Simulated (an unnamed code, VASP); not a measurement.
# Two plane-wave programs on H

```
H
1.0
     2.64964    0.00000    0.00000
     0.00000    2.64964    0.00000
     0.00000    0.00000    0.98049
H
1
Direct
  0.00000 0.00000 0.50000
```

Alike in both runs: task relaxation of cell and atoms; functional PBE; k mesh 10 × 10 × 26; occupations fermi-dirac, width 0.05 eV; no spin polarisation.

|  | VASP | unnamed code |
| --- | --- | --- |
| version | VASP 6.6.1 | unnamed code |
| potentials or method | VASP PAW PBE potentials, release 64 (H_GW) | unnamed-code PAW |
| plane-wave cutoff (eV) | 900 | 420 |
| valence electrons in the cell | 1 | 1 |

```csv
,VASP,unnamed code,unnamed code less VASP
"gap on the k mesh at the Fermi level, each at its own relaxed structure (eV)",none,none,-
relaxed volume (Å³/atom),9.92,11.49,+1.566
relaxed cell length with the largest relative difference (Å),3.174,3.413,+0.2391
energy change over the relaxation (meV/atom),-17,-20,-2.7
```

A gap of «none» marks a metal or a gap that the smearing closes. One of these differences is far larger than is usual between the two programs; its cause wasn't traced.

Caveats: the volume moved by over 15 %; the plane-wave basis is chosen anew once the cell has moved, so the energies of steps on either side of that aren't comparable (unnamed code).

How long it took:

- unnamed code: 11 s of wall time on 2 threads of an Arm Neoverse V2, started by `dft run input.yaml --threads 2 --pin off --max-ram 5632MiB --backend cpu --events-out ev --progress --plain --runs-dir out`.

Each time is that of a single run on a host shared with other jobs, which can slow it. The unnamed code's time covers its whole relaxation, of 17 steps. The unnamed code was a development build.
